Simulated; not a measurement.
## Where the states of SrSn₂As₂ lie

```cif
data_structure
_symmetry_space_group_name_H-M 'R-3m:H'
_symmetry_Int_Tables_number 166
_cell_length_a 4.2040
_cell_length_b 4.2040
_cell_length_c 26.7260
_cell_angle_alpha 90.000
_cell_angle_beta 90.000
_cell_angle_gamma 120.000
_cell_volume 409.06
loop_
_atom_site_label
_atom_site_type_symbol
_atom_site_symmetry_multiplicity
_atom_site_Wyckoff_symbol
_atom_site_fract_x
_atom_site_fract_y
_atom_site_fract_z
_atom_site_occupancy
Sr1 Sr 3 a 0.00000 0.00000 0.00000 1
Sn1 Sn 6 c 0.33333 0.66667 0.87527 1
As1 As 6 c 0.66667 0.33333 0.74069 1
```

The runs use the primitive cell with vectors (2.102, 1.214, 8.909), (-2.102, 1.214, 8.909), (0.000, -2.427, 8.909) Å, to which the k mesh refers.

The cell is COD entry 1008735, as deposited and not checked against the literature; nothing was relaxed.

Spin–orbit coupling is left out, though it moves levels of the heavy atoms by tenths of an eV or more.

Theory: DFT, PBE, all-electron LAPW, scalar-relativistic.

The runs use a Γ-centred 8×8×8 k mesh, Fermi–Dirac smearing of 0.03 eV, basis error target 0.5 meV/atom, no spin polarisation.

States per eV and cell, averaged over 0.6 eV, from -8.8 to 4.2 eV, with energies (bin centres) from the valence-band top; empty bins are left out. The partial columns, the largest 5 alone, are projections on Löwdin-orthogonalised atomic shells (those that the program's projection atoms carry: the occupied ones and, for some elements, an empty d or f shell; other empty shells have no column), summed over atoms of an element. Weights on diffuse s and p shells depend on that basis and aren't pure angular character.

```csv
E (eV),total,As 4p,Sn 5p,Sn 5s,As 4s,Sr 5s
-8.6,0.00,0.00,0.00,0.00,0.00,0.00
-8.0,3.26,0.59,0.40,1.78,0.44,0.02
-7.4,1.22,0.33,0.08,0.73,0.07,0.01
-6.8,0.95,0.27,0.06,0.52,0.08,0.00
-6.2,0.57,0.16,0.04,0.29,0.07,0.00
-5.6,0.54,0.17,0.02,0.25,0.07,0.01
-5.0,0.20,0.07,0.04,0.05,0.02,0.00
-4.4,2.74,1.26,1.26,0.04,0.06,0.07
-3.8,2.00,1.10,0.72,0.03,0.04,0.07
-3.2,3.63,2.18,1.08,0.09,0.05,0.14
-2.6,5.29,3.45,1.33,0.20,0.05,0.09
-2.0,2.77,1.74,0.69,0.16,0.02,0.04
-1.4,2.35,1.35,0.45,0.34,0.02,0.05
-0.8,0.86,0.45,0.14,0.17,0.01,0.01
-0.2,0.28,0.13,0.05,0.06,0.01,0.00
0.4,1.04,0.23,0.40,0.13,0.09,0.06
1.0,4.67,1.02,1.87,0.34,0.27,0.24
1.6,5.86,1.46,2.02,0.28,0.12,0.08
2.2,1.81,0.19,0.41,0.03,0.03,0.03
2.8,3.25,0.30,0.91,0.05,0.08,0.10
3.4,3.81,0.29,1.38,0.04,0.10,0.18
4.0,4.15,0.31,1.42,0.06,0.08,0.15
```

**Question.** Which of the resolved shells contributes most in the top eV of the valence band?

**Answer.** As 4p, with 51 % of all states there; Sn 5s follows with 21 %.

Cost: the run behind this (5 atoms in its input) took 1.9 min on 2 threads (processor not recorded). The program was a development build.
